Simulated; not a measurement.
Runs of the program on In2SbAs. Symmetry: R3m, No. 160, trigonal system. The conventional cell has a = 4.540 Å, b = 4.540 Å, c = 22.204 Å, α = 90.00°, β = 90.00°, γ = 120.00°. Around Sb (site symmetry 3m) lie 4 In at 2.82 to 2.88 Å. Around In (site symmetry 3m) lie 3 As at 2.74 Å and 1 Sb at 2.88 Å. In (site symmetry 3m) is surrounded by 1 As at 2.67 Å and 3 Sb at 2.82 Å. As (site symmetry 3m) is surrounded by 4 In at 2.67 to 2.74 Å. The cell comes from a database or a generator and needn't be the stable form of this composition.

```tsv
task	level	k mesh	cutoff (eV)	points for each segment of the path	mesh quality	gap on the mesh (eV)	pressure (GPa)	largest force (eV/Å)
band structure	HSE06	6 × 6 × 6	420	4	not flagged	none	-	0.06
projected density of states	HSE06	4 × 4 × 4	420	-	coarse	none	-	(a)
band structure	r2SCAN	7 × 7 × 7	500	14	not flagged	none	-1.7	0.04
projected density of states	r2SCAN	4 × 4 × 4	500	-	coarse	none	(b)	0.02
```

Alike in all rows: potentials or basis built-in PAW; no spin polarisation; cell as given; smearing fermi-dirac 0.05 eV.

Estimate the missing entries.

(a) 0.03; (b) -1.5.

Caveats: some runs use coarse meshes; the PAW data sets come from PBE, with cores solved anew for the run's functional, which leaves a small shift of forces and pressure; the density of states is complete only up to the lowest level of the last band computed (some runs).

A k mesh can miss the band edges, and the runs leave out spin-orbit coupling on As, In, Sb.

A gap of «none» marks a metal or a gap under the smearing width.

Not every run made on this cell is shown here.

Cost: 4 timed runs behind this (inputs of 4 atoms) took 18 s to 4.8 min of wall time each, on 2 threads of AMD EPYC 7R13 (Zen 3) or Arm Neoverse V2, plus one NVIDIA H100 GPU for one of the runs. Of these: r2SCAN band structure, 46 s on 2 threads; HSE06 band structure, 4.8 min on one NVIDIA H100 GPU, with 2 threads. The times give a sense of scale, and aren't a controlled comparison. The hosts were shared with other jobs. The program was a development build.
